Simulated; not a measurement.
## MnAl under pressure: fit and missing row

MnAl, Pm-3m, a = 2.944 Å. The structure is a Materials Project entry; whether it is the stable form wasn't checked. The program: PBE, PAW, 420 eV, Γ-centred 14×14×14 mesh on 2 atoms, Gaussian smearing 0.10 eV; collinear spin, largest moment 1.8 μB. Cell and atoms are relaxed at each pressure, and no other structure is tried, so the rows at high pressure may lie past a change of phase.

```
V (Å³/atom) P (GPa)
          ?    90.02
     10.361    50.00
     11.265    25.00
     11.935    12.07
     12.453     4.06
     12.683     1.00
     12.764     0.00
     12.848    -1.00
```

Take V0 = 12.764 Å³/atom, fit the third-order Birch–Murnaghan form to the other rows, and predict the missing volume.

With the Eulerian strain f = ½[(V0/V)^(2/3) − 1] and y = P/[3f(1 + 2f)^(5/2)], the form is the line y = B0 + 1.5 B0 (B0′ − 4) f. Rows (f, y): 0.07459, 157.8; 0.04343, 155.8; 0.02289, 157.2; 0.00829, 156.7; 0.00213, 154.8; -0.00218, 154.6. Means f = 0.02486, y = 156.15; Σ(Δf)² = 0.004344, ΣΔfΔy = 0.1370; the slope is their ratio. y = 155.4 + 31.53 f GPa, so B0 = 155.4 GPa and B0′ = 4 + 2 × (31.53)/(3 × 155.4) = 4.14. P = 90.02 GPa is met at f = 0.11328 (y = 158.97), so V = V0 (1 + 2f)^(−3/2) = 9.396 Å³/atom. The run gave 9.394 Å³/atom, so the fit is 0.002 Å³/atom too high, within the rms miss on the fitted rows (0.003 Å³/atom). The form still works here, 78 % of the fitted range beyond its end.

Only parallel moments were tried here. The mesh isn't the same in all rows (14×14×14, 16×16×16).

Timing: 8 of the runs behind this (inputs of 2 atoms) took 12 to 30 s of wall time each (median 23 s), on one thread of Intel Xeon 6975P-C (Granite Rapids), where recorded. For example: PBE cell relaxation, 12 s. Some hosts were shared, so the times are rough. The program was a development build.
